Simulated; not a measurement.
**In2O3 with Ga replacing In — gradients around a point defect**

Defect: Ga replacing In, neutral cell, 40 atoms; a supercell of In2O3 (corundum type, R-3c) built from an entry of the Crystallography Open Database (COD), with all atoms left at the host's positions.

Space group R3:H (No. 146); a = 10.9740, c = 14.5100 Å, γ = 120.00°.

```
site  Wyckoff  site symmetry       x       y       z
  Ga       3a             3.  0.0000  0.0000  0.3573
 In2       9b              1  0.1667  0.8333  0.6906
 In5       3a             3.  0.0000  0.0000  0.1427
 In6       9b              1  0.1667  0.8333  0.4760
 In9       3a             3.  0.0000  0.0000  0.6427
In10       9b              1  0.8333  0.1667  0.3094
In13       3a             3.  0.0000  0.0000  0.8573
In14       9b              1  0.8333  0.1667  0.5240
 O17       9b              1  0.8157  0.9823  0.5833
 O18       9b              1  0.3157  0.4823  0.5833
 O19       9b              1  0.1490  0.1490  0.2500
 O20       9b              1  0.3157  0.9823  0.5833
 O29       9b              1  0.1843  0.0177  0.4167
 O30       9b              1  0.6843  0.5177  0.4167
 O31       9b              1  0.8510  0.8510  0.7500
 O32       9b              1  0.6843  0.0177  0.4167
```

One atom of each set is listed; the run and its k-mesh use a cell of 40 atoms with edges of 7.97, 7.97, 7.97 Å.

The numbers come from a DFT calculation (PBE, plane waves and PAW, scalar-relativistic, 420 eV cutoff, Γ-centred 3×3×3 k-points, Fermi–Dirac smearing 0.01 eV).

V_zz is the principal component of the electric field gradient with the largest magnitude, η = (V_xx − V_yy)/V_zz and C_Q = eQV_zz/h.

Moments used: Q(69Ga) = 171.0 mb; Q(17O) = -25.58 mb; Q(115In) = 772.0 mb.

The last gradient column comes from a run on the pure host: its own cell of 10 atoms at the same lattice, PBE, 6×6×6 k-points, atoms as given. Small differences can come from the two k-meshes. Its pressure is 8 GPa.

(1) List the sites by distance from the defect with their parameters.

Results:

(1) The run is not spin-polarised.

| site | atoms alike | distance (Å) | V_zz (10²¹ V/m²) | η | C_Q (MHz) | V_zz (η) in the pure host |
| --- | --- | --- | --- | --- | --- | --- |
| Ga | 1 | 0.00 | 2.15 | 0.00 | 8.87 | In 4.85 (0.00) |
| O29 | 3 | 2.12 | -5.57 | 0.84 | 3.44 | -4.54 (0.54) |
| O19 | 3 | 2.26 | -4.51 | 0.46 | 2.79 | -4.54 (0.54) |
| In5 | 1 | 3.11 | 4.81 | 0.00 | 89.8 | 4.85 (0.00) |
| In10 | 3 | 3.24 | 4.88 | 0.01 | 91.1 | 4.85 (0.00) |
| In6 | 3 | 3.61 | 4.78 | 0.05 | 89.2 | 4.85 (0.00) |
| O18 | 3 | 5.12 | -4.53 | 0.55 | 2.80 | -4.54 (0.54) |
| In13 | 1 | 6.78 | 4.87 | 0.00 | 90.8 | 4.85 (0.00) |

The nearest sites are listed, then the nearest (where missing) and the farthest of each element: 8 of 16 sites, with |V_zz| up to 4.88 on the others.

Against the pure host, among the host's own atoms, the gradient tensor moves most on O29 at 2.12 Å, by 2.24 along its most changed direction (V_zz from -4.54 to -5.57); on In13, the farthest listed (6.78 Å), it moves by 0.02.

The impurity has 6 O at 2.12–2.26 Å.

The defect repeats with the cell of 40 atoms, so it feels its images. O18 and In13 lie about as near to a second image as to the first, so V_zz and η there (zeros too) aren't those beside a lone defect. Without spin–orbit coupling (the program notes it for In) the gradients can shift by some per cent, and by up to a factor of two, as the program warns. The cell keeps the host's lattice, and with the defect in it the PBE pressure is 6 GPa. The neighbours have not yet relaxed around the defect (largest force 1.7 eV/Å), and relaxing can change the values around it severalfold.

Time and hardware: of two timed runs behind this (inputs of 10 to 40 atoms), the shorter took 34 s of wall time and the longer 2.5 min, on one thread of Arm Neoverse N1 or Arm Neoverse V1. Launch command: `dft run input.yaml --threads 1 --pin off --max-ram 3072MiB --backend cpu --events-out ev --progress --plain --runs-dir out`. The machines were shared, and the program was a development build.
